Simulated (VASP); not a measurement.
**MnPd: equation of state with PBE**

MnPd:

```xyz
2
Lattice="3.1101 0.0000 0.0000 0.0000 3.1101 0.0000 0.0000 0.0000 3.1101" Properties=species:S:1:pos:R:3 pbc="T T T"
Pd    1.5551    1.5551    1.5551
Mn    0.0000    0.0000    0.0000
```

The cell comes from a database or a generator and needn't be the stable form of this composition.

| Property | Result |
| --- | --- |
| Program | VASP 6.6.1 |
| Task | equation of state |
| Functional | PBE |
| Potentials or basis | VASP PAW PBE potentials, release 64 (Pd, Mn_pv) |
| Cutoff | 520 eV |
| k mesh | 9 × 9 × 9 |
| Occupations | fermi-dirac, width 0.05 eV |
| Spin | collinear spin, ferromagnetic start |
| Starting moments | [0.0, 4.0] μB |

| Quantity | Value |
| --- | --- |
| Equilibrium volume | 15.18 Å³/atom |
| Bulk modulus | 127 GPa |
| Pressure derivative of the bulk modulus | 5.9 |

Energy against volume, from the lowest point:
```csv
volume (Å³/atom),energy (meV/atom)
14.139,32.89
14.440,15.58
14.741,4.90
15.042,0.00
15.343,0.13
15.644,4.64
15.944,13.00
```

All runs of the series together: 3 min on 1 thread of AMD EPYC 9R45 (Zen 5), with other jobs on the host.
